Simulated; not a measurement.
Runs of the program on CrAgS2. Symmetry: R3m, No. 160, trigonal system. The conventional cell has a = 3.497 Å, b = 3.497 Å, c = 20.481 Å, α = 90.00°, β = 90.00°, γ = 120.00°. Ag (site symmetry 3m) has 4 S at 2.36 to 2.71 Å as nearest neighbours. Around Cr (site symmetry 3m) lie 6 S at 2.39 to 2.45 Å. S (site symmetry 3m) has 3 Cr at 2.45 Å and 3 Ag at 2.71 Å as nearest neighbours. S (site symmetry 3m) has 1 Ag at 2.36 Å and 3 Cr at 2.39 Å as nearest neighbours.

| task | level | cell | k mesh | smearing | points for each segment of the path | atoms under strain | gap on the mesh (eV) | pressure (GPa) | moment (μB) | largest force (eV/Å) |
| --- | --- | --- | --- | --- | --- | --- | --- | --- | --- | --- |
| relaxation of cell and atoms | PBE | relaxed | 9 × 9 × 9 | fermi-dirac 0.05 eV | - | - | 0.89 | 0.0 | 3.00 | - |
| single point | PBE | as given | 9 × 9 × 9 | gaussian 0.011 eV | - | - | 0.75 | 1.1 | 3.00 | 0.54 |
| band structure | PBEsol0 | as given | 5 × 5 × 5 | fermi-dirac 0.05 eV | 4 | - | (a) | -2.2 | 3.00 | 0.56 |
| band structure | PBE | as given | 9 × 9 × 9 | fermi-dirac 0.05 eV | 14 | - | 0.75 | 1.1 | 3.00 | 0.54 |
| elastic constants | LDA | as given | 7 × 7 × 7 | gaussian 0.01 eV | - | relaxed | 0.42 | (b) | 3.00 | - |

Alike in all rows: potentials or basis built-in PAW; spin collinear, ferromagnetic start; cutoff (eV) 420.

**Question.** Estimate the missing entries.

**Answer.** (a) 2.44; (b) -6.6.

Caveats: a cell with one magnetic atom can't hold antiferromagnetic order, which such compounds often take; odd divisions of the mesh miss points on the zone boundary, where band edges often lie, so the gap on the mesh can be too wide (some runs); the PAW data sets come from PBE, with cores solved anew for the run's functional, which leaves a small shift of forces and pressure (some runs); the plane-wave basis is chosen anew once the cell has moved, so the energies of steps on either side of that aren't comparable (some runs); the magnetic or orbital state may not be the lowest (some runs); the k mesh misses the band edges, so the gap on the mesh is wider than the one along the path (some runs); the thresholds are loose for stress (some runs).

A k mesh can miss the band edges, and the runs leave out spin-orbit coupling on Ag.

Wall-clock times with 4 atoms in the input: PBE single point, 8 s; PBE band structure, 14 s; PBE cell relaxation, 30 s; LDA elastic-constant run, 11 min; PBEsol0 band structure, 11 min. They ran on 2 threads of various AMD EPYC and Intel Xeon processors. Launch command: `dft run input.yaml --threads 2 --pin off --max-ram 5632MiB --backend cpu --events-out ev --progress --plain --runs-dir out`. The times give a sense of scale, and aren't a controlled comparison. The hosts were shared with other jobs. The program was a development build.
